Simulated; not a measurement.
## KSbO3: a ladder of calculations

Cell of run 1: a computed structure from the Materials Project (it need not be an observed phase), atoms as given.

```cif
data_KSbO3
_symmetry_space_group_name_H-M 'Fd-3m:1'
_symmetry_Int_Tables_number 227
_cell_length_a 10.6287
_cell_length_b 10.6287
_cell_length_c 10.6287
_cell_angle_alpha 90.000
_cell_angle_beta 90.000
_cell_angle_gamma 90.000
loop_
_atom_site_label
_atom_site_type_symbol
_atom_site_symmetry_multiplicity
_atom_site_Wyckoff_symbol
_atom_site_fract_x
_atom_site_fract_y
_atom_site_fract_z
K K 16 c 0.3750 0.6250 0.8750
Sb Sb 16 d 0.3750 0.1250 0.8750
O O 48 f 0.2500 0.2500 0.9458
```

One atom of each set is listed; the run and its k-mesh use a cell of 20 atoms with edges of 7.52, 7.52, 7.52 Å.

All runs are DFT with the program (plane waves and PAW, scalar-relativistic unless spin–orbit coupling is named, Γ-centred meshes, Fermi–Dirac smearing where given) in this cell.

Run 1: PBE, atoms as given; 420 eV, 4×4×4 k-points, smearing 0.02 eV.
Run 2: r2SCAN, atoms as given; 500 eV, 4×4×4 k-points, smearing 0.02 eV.
Run 3: PBE with spin–orbit coupling, atoms as given; 420 eV, 4×4×4 k-points, smearing 0.02 eV.

(1) What does each run give, and what moves the gradients most?

Results:

(1) 

```
run   K V_zz (η)   Sb V_zz (η)    O V_zz (η)
  1  8.57 (0.00)  -2.16 (0.00)  12.60 (0.51)
  2  8.89 (0.00)  -2.13 (0.00)  12.66 (0.51)
  3  8.57 (0.00)  -2.17 (0.00)  12.63 (0.51)
```

V_zz in 10²¹ V/m². Against run 1, the gradient tensors on these sites move by at most 0.31 in run 2 (K), 0.03 in run 3 (O). Taken one at a time, the functional (r2SCAN with its higher cutoff) moves the tensors on these sites by up to 0.31 (largest principal value of the change, on K), spin–orbit coupling by 0.03 (O).

With these PAW files V_zz is typically within 2 to 3 % of all-electron values, but misses above 10 % occur on Sb. In run 2 the atoms aren't at the calculated equilibrium (largest force 0.36 eV/Å). The cell isn't the equilibrium one in run 2 (calculated pressure -5 GPa), and the entry's cell may itself be off.

Run times: 3 timed runs behind this (inputs of 20 atoms) needed 25 s to 3 min of wall time each, on one thread of Intel Xeon Platinum 8375C (Ice Lake). Launch command: `dft run input.yaml --threads 1 --pin off --max-ram 2560MiB --backend cpu --events-out ev --progress --plain --runs-dir out`. The hosts were shared with other jobs. The program was a development build.
